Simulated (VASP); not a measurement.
# Ga2O3 (C2/m) in VASP: notebook

Runs on Ga2O3. Level: PBE. Tasks: single point.

Everything below comes from runs of VASP 6.6.1. Logs are shortened: lines on timing, memory, paths and dates and some standing lists are left out, and cuts for length are marked.

### 1 Starting point

It takes space group C2/m (No. 12, monoclinic). Conventional cell: a = 12.214 Å, b = 3.037 Å, c = 5.798 Å, α = 90.00°, β = 103.83°, γ = 90.00°. Ga (site symmetry m) has 6 O at 1.94 to 2.07 Å as nearest neighbours. Ga (site symmetry m) is surrounded by 4 O at 1.83 to 1.86 Å. O (site symmetry m) is surrounded by 3 Ga at 1.83 to 1.94 Å. Around O (site symmetry m) lie 4 Ga at 1.86 to 2.07 Å. O (site symmetry m) is surrounded by 3 Ga at 1.83 to 1.94 Å.

### 2 Single point, PBE

Contents of INCAR:

```
PREC = Accurate
ENCUT = 220
EDIFF = 1E-7
ISMEAR = 0
SIGMA = 0.05
LREAL = False
LASPH = True
NELM = 100
ALGO = Normal
ISIF = 2
LWAVE = False
LCHARG = False
GGA = PE
NBANDS = 55
ADDGRID = False
```

Contents of KPOINTS:

```
Automatic mesh
0
Gamma
  5 5 3
```

Contents of POSCAR:

```
Ga2O3
1.0
    6.1070000000     -1.5185500000      0.0000000000
    6.1070000000      1.5185500000      0.0000000000
   -1.3859888959      0.0000000000      5.6300087380
Ga O
4 6
Direct
    0.3413400000      0.3413400000      0.6859800000
    0.6586600000      0.6586600000      0.3140200000
    0.9095000000      0.9095000000      0.2054000000
    0.0905000000      0.0905000000      0.7946000000
    0.5041000000      0.5041000000      0.7434000000
    0.4959000000      0.4959000000      0.2566000000
    0.8267000000      0.8267000000      0.4368000000
    0.1733000000      0.1733000000      0.5632000000
    0.8355000000      0.8355000000      0.8902000000
    0.1645000000      0.1645000000      0.1098000000
```

Potentials or basis: VASP PAW PBE potentials, release 64 (Ga_d, O).

Started as:

```sh
cat potpaw_PBE.64/Ga_d/POTCAR potpaw_PBE.64/O/POTCAR > POTCAR
mpirun -np 1 vasp_std > vasp.out
```

OUTCAR:

```text
PREC = Accurate
   ENCUT = 220
   EDIFF = 1E-7
   ISMEAR = 0
   LREAL = False
   LASPH = True
   NELM = 100
   ISIF = 2
   GGA = PE

 Found     24 irreducible k-points:

 Following reciprocal coordinates:
            Coordinates               Weight
  0.000000  0.000000  0.000000      1.000000
  0.200000 -0.000000 -0.000000      4.000000
  0.400000 -0.000000 -0.000000      4.000000
  0.200000  0.200000 -0.000000      2.000000
  0.400000  0.200000 -0.000000      4.000000
 -0.400000  0.200000  0.000000      4.000000
   k-points           NKPTS =     24   k-points in BZ     NKDIM =     24   number of bands    NBANDS=     55
   number of dos      NEDOS =    301   number of ions     NIONS =     10
   total plane-waves  NPLWV =  25200
   dimension x,y,z NGX =    30 NGY =   30 NGZ =   28
   dimension x,y,z NGXF=    60 NGYF=   60 NGZF=   56
   ions per type =               4   6
   NGX,Y,Z   is equivalent  to a cutoff of   7.93,  7.93,  8.03 a.u.
   NGXF,Y,Z  is equivalent  to a cutoff of  15.85, 15.85, 16.06 a.u.
 SYSTEM =  unknown system
   PREC   = accura    normal or accurate (medium, high low for compatibility)
   ISTART =      0    job   : 0-new  1-cont  2-samecut
   ICHARG =      2    charge: 1-file 2-atom 10-const
   ISPIN  =      1    spin polarized calculation?
   LNONCOLLINEAR =      F non collinear calculations
   LSORBIT =      F    spin-orbit coupling
   LASPH  =      T    aspherical Exc in radial PAW
   ENCUT  =  220.0 eV  16.17 Ry    4.02 a.u.   7.61  7.61  7.01*2*pi/ulx,y,z
   NELM   =    100;   NELMIN=  2; NELMDL= -5     # of ELM steps
   EDIFF  = 0.1E-06   stopping-criterion for ELM
   LREAL  =      F    real-space projection
   EDIFFG = 0.1E-05   stopping-criterion for IOM
   NSW    =      0    number of steps for IOM
   IBRION =     -1    ionic relax: 0-MD 1-quasi-New 2-CG
   NFREE  =      0    steps in history (QN), initial steepest desc. (CG)
   ISIF   =      2    stress and relaxation
   ISYM   =      2    0-nonsym 1-usesym 2-fastsym
   POTIM  = 0.5000    time-step for ionic-motion
   TEBEG  =    0.0;   TEEND  =   0.0 temperature during run
   PSTRESS=    0.0 pullay stress
   NELECT =      88.0000    total number of electrons
   NUPDOWN=      -1.0000    fix difference up-down
   EMIN   =  10.00;   EMAX   =-10.00  energy-range for DOS
   EFERMI =   0.00;   METHOD = LEGACY
   ISMEAR =     0;   SIGMA  =   0.05  broadening in eV -4-tet -1-fermi 0-gaus
   EFERMI_NEDOS =   21; number of points for ismear=-14 and -15
   IALGO  =     38    algorithm
   IMIX   =      4    mixing-type and parameters
     AMIX     =   0.40;   BMIX     =  1.00
     AMIX_MAG =   1.60;   BMIX_MAG =  1.00
  volume/ion in A,a.u.               =      10.44        70.47
  Fermi-wavevector in a.u.,A,eV,Ry     =   1.546335  2.922150 32.533613  2.391153
  Thomas-Fermi vector in A             =   2.651586
   LORBIT       =      0    0 simple, 1 ext, 2 COOP (PROOUT), +10 PAW based schemes
   GGA     = PE    functional components
   LHFCALC =     F    Hartree Fock is set to
   AEXX    =    0.0000 exact exchange contribution
   IVDW    =     0    specifies the selected vdW correction
   LEPSILON=     F    determine dielectric tensor
   LRPA    =     F    only Hartree local field effects (RPA)
 non-spin polarized calculation
 Gauss-broadening in eV      SIGMA  =   0.05
  energy-cutoff  :      220.00
  volume of cell :      104.42
 maximum number of plane-waves:       785
   NGX = 15   NGY = 15   NGZ = 15

 number of electron      87.9999809 magnetization

 Free energy of the ion-electron system (eV)
  ---------------------------------------------------
  ext. energy  EPLUGINS =         0.00000000
  ---------------------------------------------------
  free energy    TOTEN  =       -61.26451376 eV

  energy without entropy =      -61.26451376  energy(sigma->0) =      -61.26451376

 E-fermi :   4.1357     XC(G=0): -11.6590

 val. band max:        3.8650018544   @ k =   0.2000   0.2000  -0.0000
 cond. band min:       5.9435219488   @ k =   0.0000   0.0000   0.0000
 fundamental gap:      2.0785200944
 Fermi energy:         4.1356741348

 k-point     1 :       0.0000    0.0000    0.0000
  band No.  band energies     occupation
      1     -15.7705      2.00000
      2     -14.6621      2.00000
      3     -14.6496      2.00000
      4     -14.5277      2.00000
      5     -14.1202      2.00000
      6     -14.0783      2.00000
[... 47 lines left out ...]
     54      16.3965      0.00000
     55      16.7680      0.00000

 k-point     2 :       0.2000   -0.0000   -0.0000
  band No.  band energies     occupation
      1     -15.4784      2.00000
      2     -14.6262      2.00000
      3     -14.5547      2.00000
      4     -14.3805      2.00000
      5     -14.1009      2.00000
      6     -14.0626      2.00000
[... 47 lines left out ...]
     54      15.0524      0.00000
     55      15.3434      0.00000

 k-point     3 :       0.4000   -0.0000   -0.0000
  band No.  band energies     occupation
      1     -14.8881      2.00000
      2     -14.5240      2.00000
      3     -14.4064      2.00000
      4     -14.3181      2.00000
      5     -14.0428      2.00000
      6     -14.0299      2.00000
[... 47 lines left out ...]
     54      15.6698      0.00000
     55      15.9401      0.00000

 k-point     4 :       0.2000    0.2000   -0.0000
  band No.  band energies     occupation
      1     -15.6926      2.00000
      2     -14.8640      2.00000
      3     -14.6543      2.00000
      4     -14.3477      2.00000
      5     -14.1143      2.00000
      6     -14.0779      2.00000
[... 47 lines left out ...]
     54      16.4427      0.00000
     55      16.4910      0.00000

 k-point     5 :       0.4000    0.2000   -0.0000
  band No.  band energies     occupation
      1     -15.3769      2.00000
      2     -14.8713      2.00000
      3     -14.5418      2.00000
      4     -14.2760      2.00000
      5     -14.0953      2.00000
      6     -14.0640      2.00000
[... 47 lines left out ...]
     54      15.2093      0.00000
     55      15.6092      0.00000

 k-point     6 :      -0.4000    0.2000    0.0000
  band No.  band energies     occupation
      1     -14.7878      2.00000
      2     -14.6474      2.00000
      3     -14.3874      2.00000
      4     -14.3374      2.00000
      5     -14.0467      2.00000
      6     -14.0395      2.00000
[... 47 lines left out ...]
     54      15.4553      0.00000
     55      16.0280      0.00000

 [... further k-points ...]

------------------------ aborting loop because EDIFF is reached ----------------------------------------

  FORCE on cell =-STRESS in cart. coord.  units (eV):
  Direction    XX          YY          ZZ          XY          YZ          ZX
  --------------------------------------------------------------------------------------
  -------------------------------------------------------------------------------------
  Total      -99.8174125    -96.6169804   -100.5310738      0.0000000      0.0000000      0.8451362
  in kB    -1531.5134300  -1482.4087227  -1542.4632420      0.0000000      0.0000000     12.9670500
  external PRESSURE =   -1518.7951315 kB  Pullay stress =       0.0000000 kB

 VOLUME and BASIS-vectors are now :
 -----------------------------------------------------------------------------
  energy-cutoff  :      220.00
  volume of cell :      104.42
      direct lattice vectors                 reciprocal lattice vectors
     6.107000000 -1.518550000  0.000000000     0.081873260 -0.329261467  0.020155462
     6.107000000  1.518550000  0.000000000     0.081873260  0.329261467  0.020155462
    -1.385988896  0.000000000  5.630008738     0.000000000  0.000000000  0.177619618

 POSITION                                       TOTAL-FORCE (eV/Angst)
 -----------------------------------------------------------------------------------
      3.21837      0.00000      3.86207         0.079704      0.000000     -0.054663
      7.60965      0.00000      1.76794        -0.079704      0.000000      0.054663
     10.82395      0.00000      1.15640        -0.087421      0.000000     -0.054094
      0.00406      0.00000      4.47360         0.087421      0.000000      0.054094
      5.12673      0.00000      4.18535         0.097692      0.000000      0.073670
      5.70128      0.00000      1.44466        -0.097692      0.000000     -0.073670
      9.49191      0.00000      2.45919         0.601240      0.000000     -0.283936
      1.33610      0.00000      3.17082        -0.601240      0.000000      0.283936
      8.97099      0.00000      5.01183        -0.340493      0.000000      0.571626
      1.85702      0.00000      0.61817         0.340493      0.000000     -0.571626
 -----------------------------------------------------------------------------------
    total drift:                                0.000000     -0.000000      0.000000

  FREE ENERGIE OF THE ION-ELECTRON SYSTEM (eV)
  ---------------------------------------------------
  free  energy   TOTEN  =       -61.2645137587 eV

  energy  without entropy=      -61.2645137587  energy(sigma->0) =      -61.26451376
```

It took 41 s on 1 thread of Intel Xeon 6975P-C (Granite Rapids), shared host; peak memory 0.17 GiB.

The run converged, but a check on its numbers failed (symmetry, net force, bounds or a known fault of this set-up), so they aren't taken as properties of the crystal.

Caveat: the k mesh is coarse (spacing up to 0.43 Å⁻¹), so the values aren't converged; the cutoff lies under the usual one of these potentials, so the numbers hold a large basis-set error; the pressure on the cell as given is tens of GPa; an odd mesh through Γ misses points on the zone boundary, where band edges often lie.

### 3 Single point, PBE

Edit INCAR of step 2 so:

```diff
@@ -1,3 +1,3 @@
 PREC = Accurate
-ENCUT = 220
+ENCUT = 460
 EDIFF = 1E-7
```

Contents of KPOINTS:

```
Automatic mesh
0
Gamma
  4 4 2
```

POSCAR is that of step 2.

Potentials or basis: VASP PAW PBE potentials, release 64 (Ga_d, O).

Started as:

```sh
cat potpaw_PBE.64/Ga_d/POTCAR potpaw_PBE.64/O/POTCAR > POTCAR
mpirun -np 1 vasp_std > vasp.out
```

Wall time 77 s (1 thread of Intel Xeon 6975P-C (Granite Rapids), shared host); peak memory 0.3 GiB.

The run converged, but some of its settings lie outside the range that counts as converged, so its numbers aren't taken as properties of the crystal.

Results:

```yaml
Free_energy: -59.4780 eV
Pressure: 9.2 GPa
Largest_force: 0.244 eV/Å
Band_gap_on_the_k_mesh: 2.43 eV, indirect (least direct gap 2.44 eV)
```

Caveat: the k mesh is coarse (spacing up to 0.56 Å⁻¹), so the values aren't converged; the cutoff is under 1.25 times the usual one of these potentials, so pressure, stress and relaxed cells hold a basis-set (Pulay) error.

### 4 Single point, PBE

Edit INCAR of step 3 so:

```diff
@@ -1,3 +1,3 @@
 PREC = Accurate
-ENCUT = 460
+ENCUT = 520
 EDIFF = 1E-7
```

KPOINTS is that of step 3.

POSCAR is that of step 3.

Started as:

```sh
cat potpaw_PBE.64/Ga_d/POTCAR potpaw_PBE.64/O/POTCAR > POTCAR
mpirun -np 1 vasp_std > vasp.out
```

Run time: 86 s. Hardware: 1 thread of Intel Xeon 6975P-C (Granite Rapids), shared host; peak memory 0.34 GiB.

The run converged, but some of its settings lie outside the range that counts as converged, so its numbers aren't taken as properties of the crystal.

What came out:

```
Free energy            : -59.4598 eV
Pressure               : 10.2 GPa
Largest force          : 0.245 eV/Å
Band gap on the k mesh : 2.42 eV, indirect (least direct gap 2.44 eV)
```

Caveat: the k mesh is coarse (spacing up to 0.56 Å⁻¹), so the values aren't converged.

(Part 1 of 2 ends here.)
